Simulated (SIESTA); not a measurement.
**Cu2Se (Berzelianite) under changes of volume**

One of the cells (16.930 Å³/atom); the others are scaled copies at fixed shape and fractional positions:

```xyz
3
Lattice="0.0000 2.9393 2.9393 2.9393 0.0000 2.9393 2.9393 2.9393 0.0000" Properties=species:S:1:pos:R:3 pbc="T T T"
Se    0.0000    0.0000    0.0000
Cu    2.9393    2.9393    2.9393
Cu    4.4090    4.4090    4.4090
```

```yaml
Program: SIESTA 5.4.2
Functional: PBE
Potentials_or_basis: PseudoDojo 0.4 standard (PBE files)
Basis: DZP (energy shift 0.003 Ry; two zetas on semicore shells)
Grid_cutoff: 800 Ry
Energy_shift: 0.003 Ry
k_mesh: 8 × 8 × 8
Occupations: fermi-dirac, width 0.05 eV
Spin: no spin polarisation
```

```csv
volume (Å³/atom),energy over the lowest point (meV/atom),pressure (GPa)
15.602,?,?
15.934,2.56,2.3
16.266,0.00,0.3
16.930,5.54,-3.0
17.262,13.25,-4.4
17.594,23.57,-5.4
```

What does the run at 15.602 Å³/atom give?

Energy over the lowest point 9.71 meV/atom; pressure 4.7 GPa.

Worked out: A Birch-Murnaghan fit of order 3 (a polynomial in V^(-2/3)) to the other rows has its minimum at 16.33 Å³/atom with B0 = V·E''(V) = 87 GPa and B' = 3.6. It gives 9.25 meV/atom at 15.602 Å³/atom, against the run's 9.71, and -dE/dV = 4.3 GPa, against 4.7.

Energies are extrapolated to zero smearing.

Caveats: short orbitals over semicore shells can move pressures by several GPa; the basis of atomic orbitals isn't converged, which shifts pressures, moduli and gaps; the run has no spin polarisation.

Timing: 6 timed runs behind this (PBE single point; inputs of 3 atoms) took 48 to 56 s of wall time each (median 52 s), on one thread of Arm Neoverse V2. Launch command of the longest: `siesta Cu2Se.fdf > Cu2Se.out 2>&1`. The hosts were shared with other jobs.
